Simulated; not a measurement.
## ³³S nuclear quadrupole resonance in H₄SO₅

Cell: a Materials Project structure (computed, not necessarily an observed phase).

```yaml
crystal:
  lattice:
    - [7.03232, 0.00000, 0.00000]
    - [0.58922, 7.01920, 0.00000]
    - [1.24224, 0.38325, 8.10056]
  atoms:
    - { symbol: H, position: [0.09336, 0.13070, 0.56376] }
    - { symbol: H, position: [0.58956, 0.67600, 0.90542] }
    - { symbol: H, position: [0.52190, 0.93982, 0.50394] }
    - { symbol: H, position: [0.40622, 0.31160, 0.08978] }
    - { symbol: H, position: [0.91299, 0.31018, 0.08601] }
    - { symbol: H, position: [0.79243, 0.38373, 0.27476] }
    - { symbol: H, position: [0.75973, 0.16565, 0.20657] }
    - { symbol: H, position: [0.24782, 0.88999, 0.22726] }
    - { symbol: H, position: [0.33759, 0.66534, 0.22906] }
    - { symbol: H, position: [0.36779, 0.78284, 0.38204] }
    - { symbol: H, position: [0.23883, 0.83098, 0.79710] }
    - { symbol: H, position: [0.07742, 0.69140, 0.91492] }
    - { symbol: H, position: [0.20736, 0.61393, 0.73060] }
    - { symbol: H, position: [0.72710, 0.13087, 0.78659] }
    - { symbol: H, position: [0.69908, 0.36836, 0.71564] }
    - { symbol: H, position: [0.62530, 0.19971, 0.61448] }
    - { symbol: S, position: [0.32323, 0.30197, 0.44917] }
    - { symbol: S, position: [0.76085, 0.83933, 0.03329] }
    - { symbol: S, position: [0.70908, 0.68015, 0.54967] }
    - { symbol: S, position: [0.22565, 0.16018, 0.96341] }
    - { symbol: O, position: [0.15297, 0.16406, 0.45068] }
    - { symbol: O, position: [0.92057, 0.68969, 0.04364] }
    - { symbol: O, position: [0.84516, 0.82188, 0.54418] }
    - { symbol: O, position: [0.06878, 0.31188, 0.95042] }
    - { symbol: O, position: [0.49520, 0.17419, 0.47995] }
    - { symbol: O, position: [0.57390, 0.73082, 0.01805] }
    - { symbol: O, position: [0.50321, 0.79913, 0.52145] }
    - { symbol: O, position: [0.41513, 0.26229, 0.97546] }
    - { symbol: O, position: [0.26573, 0.44004, 0.57511] }
    - { symbol: O, position: [0.80379, 0.95981, 0.88266] }
    - { symbol: O, position: [0.74323, 0.53848, 0.42439] }
    - { symbol: O, position: [0.17922, 0.04030, 0.11359] }
    - { symbol: O, position: [0.34712, 0.38364, 0.27960] }
    - { symbol: O, position: [0.70397, 0.94132, 0.18384] }
    - { symbol: O, position: [0.65716, 0.58350, 0.71688] }
    - { symbol: O, position: [0.27622, 0.05618, 0.81147] }
    - { symbol: O, position: [0.79188, 0.30205, 0.17894] }
    - { symbol: O, position: [0.27565, 0.76798, 0.30027] }
    - { symbol: O, position: [0.20575, 0.69482, 0.82600] }
    - { symbol: O, position: [0.72393, 0.22671, 0.68763] }
```

Sites (sets of like atoms) are named by element and the number of their first atom in this list.

All values are calculated (DFT, PBE, plane waves and PAW, scalar-relativistic, 420 eV cutoff, Γ-centred 3×3×3 k-points, Fermi–Dirac smearing 0.02 eV), not measured.

³³S: I = 3/2, Q = -69.40 mb (year-2017 value). Static lattice, zero field.

Q: At which frequencies do the ³³S NQR lines lie?

A: For I = 3/2 there is one line, ν = (|C_Q|/2)(1 + η²/3)^½.

| site | atoms | V_zz (10²¹ V/m²) | C_Q (MHz) | η | line frequencies (MHz) |
| --- | --- | --- | --- | --- | --- |
| S17 | 17 | 4.58 | -7.68 | 0.44 | 3.96 |
| S18 | 18 | 4.74 | -7.96 | 0.34 | 4.06 |
| S19 | 19 | 6.32 | -10.6 | 0.66 | 5.68 |
| S20 | 20 | 4.09 | -6.87 | 0.28 | 3.48 |

The largest force is 0.5 eV/Å, so the atoms aren't at the calculated equilibrium and relaxing them would move these values.

Hardware: 1 thread of AMD EPYC 7R43 64-Core Processor (Zen 3) (x86_64; 44 cores open to the job, memory cap 2.5 GiB, no GPU), a shared host with a load of 0.3 a core. Wall time 99 s, CPU time 98 s, peak memory 0.99 GiB.
